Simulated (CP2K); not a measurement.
KF (Carobbiite):

```
K F
1.0
     3.77857    0.00000    0.00000
     1.88928    3.27233    0.00000
     1.88928    1.09078    3.08519
K F
1 1
Direct
  0.00000 0.00000 0.00000
  0.50000 0.50000 0.50000
```

| Item | Value |
| --- | --- |
| Program | CP2K 2026.2 |
| Task | relaxation of cell and atoms |
| Functional | RPBE |
| Dispersion | D3 |
| Potentials or basis | POTENTIAL_UZH K GTH-PBE-q9, F GTH-PBE-q7; DZVP-MOLOPT-PBE-GTH basis |
| Density cutoff | 10204 eV |
| k mesh | 7 × 7 × 7 |
| Occupations | fermi-dirac, width 0.05 eV |
| Spin | no spin polarisation |

At the start: pressure 4.3 GPa; volume 19.07 Å³/atom.

**Question.** How do energy, volume and symmetry change on relaxing?

**Answer.** Over 6 steps the energy falls by 29.9 meV/atom and the volume is 21.79 Å³/atom (+14.2 %); space group R-3m (No. 166, to 0.05 Å).

The path:
| step | energy change (eV) | largest force (eV/Å) | volume (Å³) |
| --- | --- | --- | --- |
| 1 | 0.0000 | 0.0000 | 38.15 |
| 2 | -0.0029 | 0.0000 | 38.26 |
| 3 | -0.0591 | 0.0000 | 42.76 |
| 4 | -0.0598 | 0.0000 | 43.43 |
| 5 | -0.0598 | 0.0000 | 43.57 |
| 6 | -0.0598 | 0.0000 | 43.57 |

Final structure:
```
K F
1.0
     3.91262    0.00000    0.00000
     1.88923    3.42713    0.00000
     1.88923    1.09071    3.24937
K F
1 1
Direct
  0.00000 0.00000 0.00000
  0.50000 0.50000 0.50000
```

Caveat: the potentials were made for another functional, which shifts forces and pressure; the basis of atomic orbitals isn't converged, which shifts pressures, moduli and gaps; the run breaks the cell's symmetry a little.

Timing: a run of the RPBE+D3 cell relaxation behind this (2 atoms in its input) took 3.4 min on one thread of Arm Neoverse V1. Launch command: `OMP_NUM_THREADS=1 cp2k.psmp -i kf_vcrelax.inp -o kf_vcrelax.out`. The host was shared, so the time is rough.
